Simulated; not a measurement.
## Te: the effect of target pressure

Crystal: Te.

```
CELL_PARAMETERS angstrom
2.30590 1.33131 1.69095
-2.30590 1.33131 1.69095
0.00000 -2.66263 1.69095
ATOMIC_POSITIONS crystal
Te 0.50000 0.50000 0.50000
```

This isn't the form of Te at room conditions, which is trigonal, of chains.

Alike in all runs:

| Quantity | Value |
| --- | --- |
| Program | unnamed code |
| Task | relaxation of cell and atoms |
| Functional | PBEsol |
| Potentials or basis | built-in PAW |
| Cutoff | 420 eV (not typed: the program's choice for these potentials) |
| k mesh | 9 × 9 × 9 |
| Occupations | fermi-dirac, width 0.05 eV |
| Spin | no spin polarisation |

Each run relaxes the cell or the atoms first.

| target pressure | relaxed volume (Å³/atom) |
| --- | --- |
| 0 GPa | 31.29 |
| 2 GPa | 29.90 |
| 5 GPa | 27.43 |
| 10 GPa | ? |
| 20 GPa | 23.02 |
| 30 GPa | 20.95 |

What does the run with target pressure 10 GPa give?

Relaxed volume 25.42 Å³/atom.

Worked out: A parabola through the other rows of the relaxed volume, of slope -0.417 Å³/atom per GPa there, gives 25.86 Å³/atom, against the run's 25.42.

Caveats: the plane-wave basis is chosen anew once the cell has moved, so the energies of steps on either side of that aren't comparable; the PAW data sets come from PBE, with cores solved anew for the run's functional, which leaves a small shift of forces and pressure; the volume moved by over 15 % (some runs).

Time and hardware: 6 timed runs behind this (PBEsol cell relaxation) took 9.4 to 24 s of wall time each (median 11 s), on 2 threads of Arm Neoverse V1. Launch command: `dft run input.yaml --threads 2 --pin off --max-ram 5632MiB --backend cpu --events-out ev --progress --plain --runs-dir out`. The hosts were shared, and the program was a development build.
